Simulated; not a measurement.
CdS, one structure, two calculations

Cell: a COD entry, ions relaxed with PBE at fixed cell.

```
Cd S
1.0
     4.15000    0.00000    0.00000
    -2.07500    3.59401    0.00000
     0.00000    0.00000    6.73700
Cd S
2 2
Direct
  0.33333 0.66667 0.99897
  0.66667 0.33333 0.49897
  0.33333 0.66667 0.37603
  0.66667 0.33333 0.87603
```

Atom numbers follow the list; atoms alike are taken as one site, whose name carries the number of the first.

First run. All values are calculated (DFT, PBE, plane waves and PAW, scalar-relativistic, 420 eV cutoff, Γ-centred 12×12×7 k-points, Fermi–Dirac smearing 0.02 eV), not measured.

| site | atom | V_zz (10²¹ V/m²) | η |
| --- | --- | --- | --- |
| Cd | 1 | 0.29 | 0.00 |
| S | 3 | -0.066 | 0.00 |

Second run. The same atoms and settings, except that the functional is PBEsol.

Q: What does the second run give?

A: 

```json
{"site": "Cd", "atom": "1", "V_zz": "0.27", "η": "0.00", "change of V_zz": "-0.02"}
{"site": "S", "atom": "3", "V_zz": "-0.064", "η": "0.00", "change of V_zz": "0.00"}
```

No V_zz moves by more than 0.02.

For the first run: Without spin–orbit coupling (the program notes it for Cd) the gradients can shift by some per cent, and by up to a factor of two, as the program warns.
For the second run: Without spin–orbit coupling (the program notes it for Cd) the gradients can shift by some per cent, and by up to a factor of two, as the program warns.

Of two timed runs behind this (inputs of 4 atoms), the shorter took 13 s of wall time and the longer 26 s, on one thread of AMD EPYC 9R14 (Zen 4). Launch command: `dft run input.yaml --threads 1 --pin off --max-ram 3072MiB --backend cpu --events-out ev --progress --plain --runs-dir out`. The hosts were shared, and the program was a development build.
